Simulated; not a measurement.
Crystal: ThAs.

```xyz
2
Lattice="0.0000 2.9860 2.9860 2.9860 0.0000 2.9860 2.9860 2.9860 0.0000" Properties=species:S:1:pos:R:3 pbc="T T T"
Th    0.0000    0.0000    0.0000
As    2.9860    2.9860    2.9860
```

Base run:

- Program: an electronic-structure code
- Functional: RPBE
- Potentials or basis: built-in PAW
- Cutoff: 420 eV (not typed: the program's choice for these potentials)
- k mesh: 8 × 8 × 8
- Occupations: fermi-dirac, width 0.05 eV
- Spin: no spin polarisation

Its results: band gap on the k mesh none (metal or under the smearing width); pressure 3.8 GPa.

Task: After a change of settings the same cell gave: band gap on the k mesh none (metal or under the smearing width); pressure -3.2 GPa. Which change was it?
A. functional from RPBE to r2SCAN; cutoff from 420 eV (not typed: the program's choice for these potentials) to 500 eV (not typed: the program's choice for these potentials)
B. functional from RPBE to revPBE
C. functional from RPBE to BLYP
D. functional from RPBE to LDA

Result: D.

LDA binds more tightly than RPBE, so the same cell stands under less pressure.

Caveats: spin-orbit coupling is left out, which moves the levels of the heavy elements; the PAW data sets come from PBE, with cores solved anew for the run's functional, which leaves a small shift of forces and pressure.

Time and hardware: 14 timed runs behind this (inputs of 2 atoms) needed 2.4 to 6.2 s of wall time each (median 4.3 s), on 2 threads of AMD EPYC 7R43 (Zen 3). Of these: PBE band structure, 3.1 s; LDA band structure (2 runs), 2.4 to 4.7 s each; RPBE band structure, 3.8 s; r2SCAN band structure, 6.2 s. Each time covers all that its run computed. The hosts were shared, and the program was a development build.
